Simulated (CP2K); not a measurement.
# PIr2 under changes of volume

One of the cells (14.131 Å³/atom); the others are scaled copies at fixed shape and fractional positions:

```
CELL_PARAMETERS angstrom
3.91384 0.00000 0.00000
1.95692 3.38948 0.00000
1.95692 1.12983 3.19563
ATOMIC_POSITIONS crystal
Ir 0.75000 0.75000 0.75000
Ir 0.25000 0.25000 0.25000
P 0.00000 0.00000 0.00000
```

| Property | Result |
| --- | --- |
| Program | CP2K 2026.2 |
| Functional | PBEsol |
| Potentials or basis | POTENTIAL_UZH Ir GTH-PBE-q17, P GTH-PBE-q5; TZVP-MOLOPT-PBE-GTH basis |
| Density cutoff | 6123 eV |
| k mesh | 8 × 8 × 8 |
| Occupations | fermi-dirac, width 0.05 eV |
| Spin | no spin polarisation |

```tsv
volume (Å³/atom)	energy over the lowest point (meV/atom)	pressure (GPa)
13.283	?	?
13.566	24.80	14.2
13.848	6.31	6.9
14.131	0.00	0.4
14.414	4.51	-5.4
14.696	18.64	-10.5
14.979	41.31	-15.1
```

Problem. What does the run at 13.283 Å³/atom give?

Solution. Energy over the lowest point 56.97 meV/atom; pressure 22.4 GPa.

Worked out: A Birch-Murnaghan fit of order 3 (a polynomial in V^(-2/3)) to the other rows has its minimum at 14.15 Å³/atom with B0 = V·E''(V) = 305 GPa and B' = 5.0. It gives 57.14 meV/atom at 13.283 Å³/atom, against the run's 56.97, and -dE/dV = 22.5 GPa, against 22.4.

Energies are extrapolated to zero smearing.

Caveats: the potentials were made for another functional, which shifts forces and pressure; the basis of atomic orbitals isn't converged, which shifts pressures, moduli and gaps.

Cost: 7 timed runs behind this (PBEsol single point; inputs of 3 atoms) took 81 to 98 s of wall time each (median 93 s), on one thread of Arm Neoverse V2. Launch command: `OMP_NUM_THREADS=1 cp2k.psmp -i pir2_eos.inp -o pir2_eos.out`. The hosts were shared with other jobs, which can slow a run.
